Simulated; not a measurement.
Crystal: MnNi3.

```
Ni Mn
1.0
     3.59300    0.00000    0.00000
     0.00000    3.59300    0.00000
     0.00000    0.00000    3.59300
Ni Mn
3 1
Direct
  0.50000 0.50000 0.00000
  0.50000 0.00000 0.50000
  0.00000 0.50000 0.50000
  0.00000 0.00000 0.00000
```

Base run:

| Property | Result |
| --- | --- |
| Program | unnamed code |
| Functional | PBEsol |
| Potentials or basis | built-in PAW |
| Cutoff | 420 eV (not typed: the program's choice for these potentials) |
| k mesh | 7 × 7 × 7 |
| Occupations | fermi-dirac, width 0.05 eV |
| Spin | no spin polarisation |

Its results: band gap on the k mesh none (metal or under the smearing width); pressure -22.2 GPa.

Question: The run is repeated on the same cell with these changes: spin from no spin polarisation to collinear spin, antiferromagnetic start. What comes out?

Answer: Band gap on the k mesh none (metal or under the smearing width); pressure -13.0 GPa; net moment -4.81 μB per cell; site moments Ni -0.56; Mn -3.17 μB.

Caveats: the PAW data sets come from PBE, with cores solved anew for the run's functional, which leaves a small shift of forces and pressure; the starting moments weren't kept (some runs).

Cost: of two timed runs behind this (PBEsol single point; inputs of 4 atoms), the shorter took 1.4 s of wall time and the longer 15 s, on 2 threads of Arm Neoverse V2. Launch command: `dft run input.yaml --threads 2 --pin off --max-ram 5632MiB --backend cpu --events-out ev --progress --plain --runs-dir out`. The hosts were shared, so the times are rough. The program was a development build.
